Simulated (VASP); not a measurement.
KBiO3:

```
CELL_PARAMETERS angstrom
4.28420 0.00000 0.00000
0.00000 4.28420 0.00000
0.00000 0.00000 4.28420
ATOMIC_POSITIONS crystal
K 0.50000 0.50000 0.50000
Bi 0.00000 0.00000 0.00000
O 0.00000 0.50000 0.00000
O 0.50000 0.00000 0.00000
O 0.00000 0.00000 0.50000
```

The cell comes from a database or a generator and needn't be the stable form of this composition.

```yaml
Program: VASP 6.6.1
Task: relaxation of cell and atoms
Functional: PBEsol
Potentials_or_basis: VASP PAW PBE potentials, release 64 (K_sv, Bi_d, O)
Cutoff: 600 eV
k_mesh: 8 × 8 × 8
Occupations: gaussian, width 0.1 eV
Spin: no spin polarisation
```

At the start: pressure -4.0 GPa; volume 15.73 Å³/atom.

Q: Where does the relaxation end?

A: Over 17 steps the energy falls by 11.0 meV/atom and the volume is 14.90 Å³/atom (-5.2 %); space group Pm-3m (No. 221, to 0.05 Å).

The path:
```
step  energy change (eV)  largest force (eV/Å)  pressure (GPa)  volume (Å³)
   1              0.0000                0.0000           -4.03        78.63
   2             -0.0546                0.0000            0.36        74.21
   3             -0.0549                0.0000            0.03        74.51
   4             -0.0549                0.0000           -0.09        74.59
   5             -0.0549                0.0000           -0.11        74.59
   6             -0.0549                0.0000           -0.10        74.59
   7             -0.0549                0.0000           -0.09        74.59
   8             -0.0549                0.0000           -0.09        74.59
   9             -0.0549                0.0000           -0.09        74.59
  10             -0.0549                0.0000           -0.10        74.58
  11             -0.0549                0.0000           -0.10        74.58
  12             -0.0549                0.0000           -0.11        74.58
  13             -0.0549                0.0000           -0.09        74.57
  14             -0.0549                0.0000           -0.06        74.56
  15             -0.0549                0.0000           -0.04        74.54
  16             -0.0549                0.0000            0.03        74.49
  17             -0.0549                0.0000            0.00        74.51
```

Final structure:
```yaml
crystal:
  lattice:
    - [4.20792, 0.00000, 0.00000]
    - [0.00000, 4.20792, 0.00000]
    - [0.00000, 0.00000, 4.20792]
  atoms:
    - { symbol: K, position: [0.50000, 0.50000, 0.50000] }
    - { symbol: Bi, position: [0.00000, 0.00000, 0.00000] }
    - { symbol: O, position: [0.00000, 0.50000, 0.00000] }
    - { symbol: O, position: [0.50000, 0.00000, 0.00000] }
    - { symbol: O, position: [0.00000, 0.00000, 0.50000] }
```

Caveat: the PAW data sets were made with another functional, which shifts forces and pressure a little.

Time and hardware: the PBEsol cell relaxation behind this (5 atoms in its input) took 4.4 min (wall time) on one MPI rank of Intel Xeon 6975P-C (Granite Rapids). Command: `mpirun -np 1 vasp_std > vasp.out`. The host was shared with other jobs, which can slow a run.
